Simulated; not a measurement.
**GeSe under changes of volume**

One of the cells (22.567 Å³/atom); the others are scaled copies at fixed shape and fractional positions:

```
CELL_PARAMETERS angstrom
10.79000 0.00000 0.00000
0.00000 3.82000 0.00000
0.00000 0.00000 4.38000
ATOMIC_POSITIONS crystal
Se 0.14800 0.25000 0.50300
Se 0.64800 0.25000 0.99700
Se 0.35200 0.75000 0.00300
Se 0.85200 0.75000 0.49700
Ge 0.87900 0.25000 0.10600
Ge 0.37900 0.25000 0.39400
Ge 0.62100 0.75000 0.60600
Ge 0.12100 0.75000 0.89400
```

* Program: an electronic-structure code
* Functional: BPBE
* Potentials or basis: built-in PAW
* Cutoff: 420 eV (not typed: the program's choice for these potentials)
* k mesh: 3 × 7 × 6
* Occupations: fermi-dirac, width 0.05 eV
* Spin: no spin polarisation

| volume (Å³/atom) | energy over the lowest point (meV/atom) | pressure (GPa) | gap on the mesh (eV) | largest force (eV/Å) |
| --- | --- | --- | --- | --- |
| 21.213 | ? | ? | ? | ? |
| 21.664 | 35.74 | 6.0 | 0.55 | 0.479 |
| 22.115 | 21.04 | 4.5 | 0.60 | 0.347 |
| 22.567 | 10.50 | 3.1 | 0.64 | 0.249 |
| 23.018 | 3.71 | 1.8 | 0.69 | 0.176 |
| 23.469 | 0.32 | 0.6 | 0.73 | 0.147 |
| 23.921 | 0.00 | -0.4 | 0.76 | 0.230 |

Problem. What does the run at 21.213 Å³/atom give?

Solution. Energy over the lowest point 55.05 meV/atom; pressure 7.7 GPa; gap on the mesh 0.50 eV; largest force 0.641 eV/Å.

Worked out: A Birch-Murnaghan fit of order 3 (a polynomial in V^(-2/3)) to the other rows has its minimum at 23.74 Å³/atom with B0 = V·E''(V) = 54 GPa and B' = 4.3 at fixed shape and positions, which overstates the stiffness. It gives 55.03 meV/atom at 21.213 Å³/atom, against the run's 55.05, and -dE/dV = 7.7 GPa, against 7.7. A straight line through the other rows of the gap, of slope 2.15 eV per unit of ln V, extrapolates to 0.51 eV, against the run's 0.50.

Energies are extrapolated to zero smearing.

Caveats: odd divisions of the mesh miss points on the zone boundary, where band edges often lie, so the gap on the mesh can be too wide; the PAW data sets come from PBE, with cores solved anew for the run's functional, which leaves a small shift of forces and pressure.

A mesh can miss the band edges. Spin-orbit coupling on Ge, Se is left out.

Timing: 7 timed runs behind this (BPBE single point; inputs of 8 atoms) needed 3.2 to 5.7 s of wall time each (median 3.7 s), on 2 threads of AMD EPYC 9B45 (Zen 5). Launch command: `dft run input.yaml --threads 2 --pin off --max-ram 5120MiB --backend cpu --events-out ev --progress --plain --runs-dir out`. The hosts were shared with other jobs. The program was a development build.
